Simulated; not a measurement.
**Calculated with an electronic-structure code: CsBr, vacancy hop by nudged elastic band**

Launch command:

```bash
dft run input.yaml --threads 4 --pin off --max-ram 8192MiB --backend cpu --events-out ev --progress --plain --runs-dir out
```

input.yaml:

```yaml
crystal:
  lattice:
    - [8.662738, 0.0, 0.0]
    - [0.0, 8.662738, 0.0]
    - [0.0, 0.0, 8.662738]
  atoms:
    - { symbol: Cs, position: [-0.00185652, 0.00035215, 0.00265662] }
    - { symbol: Br, position: [0.25399261, 0.24945215, 0.24977475] }
    - { symbol: Cs, position: [0.00209698, -0.00061878, 0.50005232] }
    - { symbol: Br, position: [0.25009202, 0.25099074, 0.74857877] }
    - { symbol: Cs, position: [-0.00101539, 0.50142533, 0.0032148] }
    - { symbol: Br, position: [0.25231905, 0.75475095, 0.24857544] }
    - { symbol: Cs, position: [-0.00076559, 0.50321169, 0.50051635] }
    - { symbol: Br, position: [0.24760062, 0.75338668, 0.74770757] }
    - { symbol: Cs, position: [0.50431991, 0.00121262, 0.00112409] }
    - { symbol: Br, position: [0.74682761, 0.24969494, 0.24878941] }
    - { symbol: Cs, position: [0.49860222, -0.00298718, 0.50208428] }
    - { symbol: Br, position: [0.75032072, 0.24931327, 0.74725821] }
    - { symbol: Cs, position: [0.49950035, 0.49726718, -0.00182877] }
    - { symbol: Cs, position: [0.50400732, 0.5007472, 0.50182335] }
    - { symbol: Br, position: [0.74756416, 0.7500639, 0.74851146] }
kpoints:
  mp_grid: { grid: [2, 2, 2] }
magnetization:
  spin_polarized: false
scf:
  occupations: { method: fermi_dirac, width: 0.05 }
hamiltonian:
  pseudopotentials: { kind: paw }
  xc: pbe
basis:
  ecutwfc: 420
neb:
  images: 3
  relax_end_points: true
  climbing: true
  f_tol: 0.05
  max_iterations: 40
  order_check: false
  final_atoms:
    - { symbol: Cs, position: [-0.00185652, 0.00035215, 0.00265662] }
    - { symbol: Br, position: [0.25399261, 0.24945215, 0.24977475] }
    - { symbol: Cs, position: [0.00209698, -0.00061878, 0.50005232] }
    - { symbol: Br, position: [0.25009202, 0.25099074, 0.74857877] }
    - { symbol: Cs, position: [-0.00101539, 0.50142533, 0.0032148] }
    - { symbol: Br, position: [0.75157925, 0.74654028, 0.25148758] }
    - { symbol: Cs, position: [-0.00076559, 0.50321169, 0.50051635] }
    - { symbol: Br, position: [0.24760062, 0.75338668, 0.74770757] }
    - { symbol: Cs, position: [0.50431991, 0.00121262, 0.00112409] }
    - { symbol: Br, position: [0.74682761, 0.24969494, 0.24878941] }
    - { symbol: Cs, position: [0.49860222, -0.00298718, 0.50208428] }
    - { symbol: Br, position: [0.75032072, 0.24931327, 0.74725821] }
    - { symbol: Cs, position: [0.49950035, 0.49726718, -0.00182877] }
    - { symbol: Cs, position: [0.50400732, 0.5007472, 0.50182335] }
    - { symbol: Br, position: [0.74756416, 0.7500639, 0.74851146] }
```

Origin of the cell: a database entry, scaled a little.

The cell is 2×2×2 cells of CsBr with one Br taken out; atom 6 (Br) hops into the empty site, 4.33 Å away before the end points are relaxed. All atoms were shaken by about 0.02 Å first.

Output (shortened):

```
SCF iter   1: F=—  HF=-64872.699769 eV  Δρ=2.85e-3  dr2=4.88e-1
SCF iter   2: F=—  HF=-64872.544920 eV  Δρ=2.66e-3  dr2=1.39e-1  defer=58
SCF iter   3: F=—  HF=-64872.582473 eV  Δρ=1.48e-3  dr2=6.89e-2  defer=58
[… 4 lines left out …]
SCF iter   8: F=—  HF=-64872.587249 eV  Δρ=7.94e-6  dr2=2.65e-6  defer=45
SCF iter   9: F=—  HF=-64872.587249 eV  Δρ=3.09e-6  dr2=1.30e-7  defer=45
SCF iter  10: F=-64872.587249 eV  HF=-64872.587249 eV  Δρ=8.92e-7  dr2=1.34e-8
NEB iter   1: max|band force component| = 7.626e-1 eV/Å  barrier→ = 1.0802 eV  barrier← = 1.0802 eV  Δτ_max = 0.2000 Å  (58 SCF iters)
NEB iter   2: max|band force component| = 4.909e-2 eV/Å  barrier→ = 0.6344 eV  barrier← = 0.6344 eV  CI = image 2  Δτ_max = 0.0165 Å  (29 SCF iters)
NEB iter   3: max|band force component| = 4.400e-2 eV/Å  barrier→ = 0.6297 eV  barrier← = 0.6297 eV  CI = image 2  Δτ_max = 0.0000 Å  (8 SCF iters)
--- NEB band (5 images, 3 band iterations, 95 SCF iterations, 36 more in tests of the images' electronic states and relaxations of end points) ---
  forward barrier  = 0.629659 eV
  backward barrier = 0.629660 eV
  lagrangian_above_aufbau_ev (what the smearing adds, to first order; not taken off the barriers): saddle image -0.015264 eV, end points -0.023526 and -0.023522 eV
  climbing image's point = of an order that was not read
  energies are F+E_penalty+E_count in eV, relative to image 0
  image     s (Å)  Δ vs image 0  max|band force component| (eV/Å)
      0    0.0000      0.000000                                 —
      1    1.0715      0.327436                          4.271e-2
  *   2    2.1456      0.629659                          1.291e-2
      3    3.2224      0.326106                          4.400e-2
      4    4.2939     -0.000001                                 —
```

The converged band:

| image | path over all atoms (Å) | ΔF (eV) | Br x | y | z (Å) |
| --- | --- | --- | --- | --- | --- |
| 0 | 0.00 | 0.000 | 2.17 | 6.50 | 2.16 |
| 1 | 1.07 | 0.327 | 3.23 | 6.50 | 2.16 |
| 2 | 2.15 | 0.630 | 4.33 | 6.50 | 2.17 |
| 3 | 3.22 | 0.326 | 5.44 | 6.50 | 2.17 |
| 4 | 4.29 | 0.000 | 6.50 | 6.50 | 2.17 |

Relaxed start, forces in eV/Å:

```xyz
15
Lattice="8.663 0.000 0.000 0.000 8.663 0.000 0.000 0.000 8.663" Properties=species:S:1:pos:R:3:forces:R:3 pbc="T T T" image=0
Cs    0.014    0.017   -0.012    0.001    0.000   -0.001
Br    2.169    2.171    2.166   -0.002    0.000    0.000
Cs    0.013    0.017    4.342    0.000    0.000    0.000
Br    2.168    2.171    6.496    0.000    0.000    0.001
Cs    0.011    4.326   -0.009    0.001   -0.001   -0.002
Br    2.169    6.503    2.164   -0.001   -0.002    0.001
Cs    0.015    4.327    4.343    0.000   -0.002    0.000
Br    2.165    6.503    6.495    0.002   -0.001    0.001
Cs    4.325    0.015   -0.011   -0.002    0.000   -0.001
Br    6.498    2.170    2.164    0.001    0.000    0.001
Cs    4.320    0.014    4.344    0.001    0.002   -0.001
Br    6.500    2.170    6.495    0.000    0.000    0.001
Cs    4.319    4.323   -0.014    0.001    0.001    0.001
Cs    4.325    4.324    4.341   -0.003    0.000    0.000
Br    6.498    6.501    6.496    0.001    0.001    0.001
```

Highest image (2), forces in eV/Å:

```xyz
15
Lattice="8.663 0.000 0.000 0.000 8.663 0.000 0.000 0.000 8.663" Properties=species:S:1:pos:R:3:forces:R:3 pbc="T T T" image=2
Cs    0.003    0.026   -0.023    0.000   -0.013    0.012
Br    2.156    2.168    2.166   -0.001    0.000    0.000
Cs    0.001    0.026    4.354    0.000   -0.013   -0.012
Br    2.087    2.168    6.497   -0.010    0.000    0.000
Cs    0.001    4.312   -0.021    0.000    0.012    0.011
Br    4.334    6.499    2.165    0.000    0.000    0.000
Cs    0.003    4.312    4.355    0.000    0.012   -0.013
Br    2.154    6.500    6.497    0.001   -0.001    0.001
Cs    4.335    0.166   -0.163   -0.001    0.009   -0.010
Br    6.511    2.168    2.165    0.001    0.000    0.001
Cs    4.332    0.165    4.496    0.001    0.009    0.008
Br    6.580    2.168    6.497    0.010    0.000    0.001
Cs    4.332    4.169   -0.165    0.001   -0.007   -0.008
Cs    4.335    4.169    4.494   -0.001   -0.009    0.009
Br    6.510    6.499    6.497    0.001    0.000    0.000
```

Relaxed end, forces in eV/Å:

```xyz
15
Lattice="8.663 0.000 0.000 0.000 8.663 0.000 0.000 0.000 8.663" Properties=species:S:1:pos:R:3:forces:R:3 pbc="T T T" image=4
Cs   -0.009    0.012   -0.010    0.000    0.000   -0.001
Br    2.168    2.165    2.167   -0.001    0.000    0.000
Cs   -0.010    0.013    4.343   -0.002    0.000    0.000
Br    2.167    2.167    6.498    0.000   -0.001    0.000
Cs   -0.011    4.321   -0.008    0.000   -0.001   -0.002
Br    6.500    6.496    2.167   -0.001    0.001   -0.001
Cs   -0.008    4.322    4.345    0.000   -0.002    0.000
Br    2.165    6.499    6.498    0.002   -0.001    0.001
Cs    4.347    0.011   -0.009   -0.001    0.000   -0.001
Br    6.497    2.166    2.166    0.002    0.000    0.001
Cs    4.343    0.009    4.345    0.002    0.002   -0.001
Br    6.499    2.165    6.496    0.000    0.000    0.002
Cs    4.342    4.319   -0.012    0.002    0.001    0.001
Cs    4.347    4.319    4.343   -0.002    0.000    0.000
Br    6.497    6.497    6.498    0.002    0.000    0.001
```

Barrier of this path: 0.63 eV forwards, 0.63 eV backwards, after 3 band iterations.

Caveats: no moments, though an odd count or open d shells may carry them; the k mesh is coarse if the cell is a metal; a small cell with a neutral vacancy and no spin, whose shape can make like sites unlike; the cell is held at a rescaled volume, and strain moves barriers; the hop was drawn among near neighbours and need not be the easiest path; few images and a loose tolerance, and neither the top nor the ends were tested for their order.

It ran for 110 s on 4 threads of Arm Neoverse V2 (shared host), peak memory 2.2 GiB, from the program's own first density.
